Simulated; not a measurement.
Predict the output of the script below (unnamed code through its Python package).

Input file `mg2nih2.vasp`:
```text
Mg2NiH2
1.0
   4.42955000    0.00000000    0.00000000
   0.00000000    4.42955000    0.00000000
   0.00000000    0.00000000    6.36730200
Mg Ni H
4 2 4
Direct
   0.50000000    0.00000000    0.25000000
   0.00000000    0.50000000    0.25000000
   0.50000000    0.00000000    0.75000000
   0.00000000    0.50000000    0.75000000
   0.50000000    0.50000000    0.50000000
   0.00000000    0.00000000    0.00000000
   0.74598800    0.25401200    0.50000000
   0.25401200    0.74598800    0.50000000
   0.75401200    0.75401200    0.00000000
   0.24598800    0.24598800    0.00000000
```

`mg2nih2.py`
```python
"""What the engine would do for Mg2NiH2, without solving."""

import dft
from ase.io import read

atoms = read("mg2nih2.vasp", format="vasp")
crystal = dft.Crystal.from_ase(atoms).moments(Ni=1.5)

job = (
    crystal.calculation()
    .functional(dft.Functional.LDA)
    .basis(16 * dft.Ha, xc_grid=2)
    .kpoints(mesh=(7, 7, 5))
    .occupations("cold", width=0.02)
    .spin("collinear")  # spin-polarised run
    .scf(algorithm="density_mixing")
)
session = job.session()
print("features:", ", ".join(session.active_features))
print("SCF threshold (eV):", session.dr2_threshold)
planned = session.plan(dry_run=True)
told = planned.describe()
for name in ("ecut_ev", "ecutrho_ev", "n_bands", "nominal_top_band", "n_pw_range", "fft_dense", "fft_smooth", "n_sym_ops", "cell_volume_ang3"):
    print(f"{name:18s} {told[name]}")
for notice in planned.prep()["deck_notices"]:
    print("resolved:", notice["kind"])
```

```console
$ python mg2nih2.py
features: FinerXcGrid, AnyPaw, Paw, LdaXc, FractionalOccupations, ColdSmearing, CollinearSpin
SCF threshold (eV): 1e-07
ecut_ev            435.382179935808
ecutrho_ev         1741.528719743232
n_bands            52
nominal_top_band   40
n_pw_range         [2562, 2598]
fft_dense          [32, 32, 45]
fft_smooth         [30, 30, 45]
n_sym_ops          16
cell_volume_ang3   124.93227987610464
resolved: cutoff_auto_derived
resolved: n_bands_auto_derived
resolved: mixing_algorithm_auto_resolved
resolved: check_enabled
```

The structure comes from a database and needn't be a stable phase.

The run behind this (10 atoms in its input) needed 0.9 s of wall time on one thread of Arm Neoverse V2. The host was shared, and the program was a development build.
